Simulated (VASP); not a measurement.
Set up this calculation in VASP 6.6.1, as the native input.

```
Task                   : relaxation of cell and atoms
Functional             : PBEsol
Potentials or basis    : VASP PAW PBE potentials, release 64 (Ga_d, As)
Cutoff                 : 600 eV
k mesh                 : 12 × 12 × 5
Occupations            : gaussian, width 0.03 eV
Spin                   : no spin polarisation
Further INCAR settings : ALGO = Normal; EDIFF = 1e-07; IBRION = 2; EDIFFG = -0.005; NSW = 90; ISIF = 3
```

The structure of GaAs lies in POSCAR:

```
GaAs                                    
1.0
    3.9903178779      0.0000000000      0.0000000000
   -1.9951589390      3.4557166515      0.0000000000
    0.0000000000      0.0000000000      6.5784331288
  Ga              As            
     2     2
Direct
     0.3333333300000021    0.6666666699999979    0.0000184697608710
     0.6666666699999979    0.3333333300000021    0.5000184697608711
     0.3333333300000021    0.6666666699999979    0.3739815302391313
     0.6666666699999979    0.3333333300000021    0.8739815302391313
```

Measurements of this composition are mostly on another form, of space group No. 216.

The input as run:

INCAR

```
  PREC = Accurate
  ENCUT = 600
  EDIFF = 1E-7
  ISMEAR = 0
  SIGMA = 0.03
  LREAL = F
  LASPH = T
  NELM = 80
  ALGO = Normal
  ISIF = 3
  LWAVE = F
  LCHARG = F
  GGA = PS
  IBRION = 2
  NSW = 90
  EDIFFG = -0.005
  KPAR = 2
```

KPOINTS

```
regular mesh
0
Gamma
  12 12 5
```

Potentials or basis: VASP PAW PBE potentials, release 64 (Ga_d, As).

The run is started by

```console
$ cat potpaw_PBE.64/Ga_d/POTCAR potpaw_PBE.64/As/POTCAR > POTCAR
$ mpirun -np 2 vasp_std > vasp.out
```

It gave:

```json
{
 "Pressure after relaxing": "0.0 GPa",
 "Band gap on the k mesh": "0.43 eV, direct"
}
```

Caveat: the relaxation stopped at its first step, so nothing moved; the PAW data sets were made with another functional, which shifts forces and pressure a little; an odd mesh through Γ misses points on the zone boundary, where band edges often lie.

It took 27 s on 2 MPI ranks on Intel(R) Xeon(R) 6975P-C (Granite Rapids), with other jobs on the host, peak memory 0.29 GiB a rank.
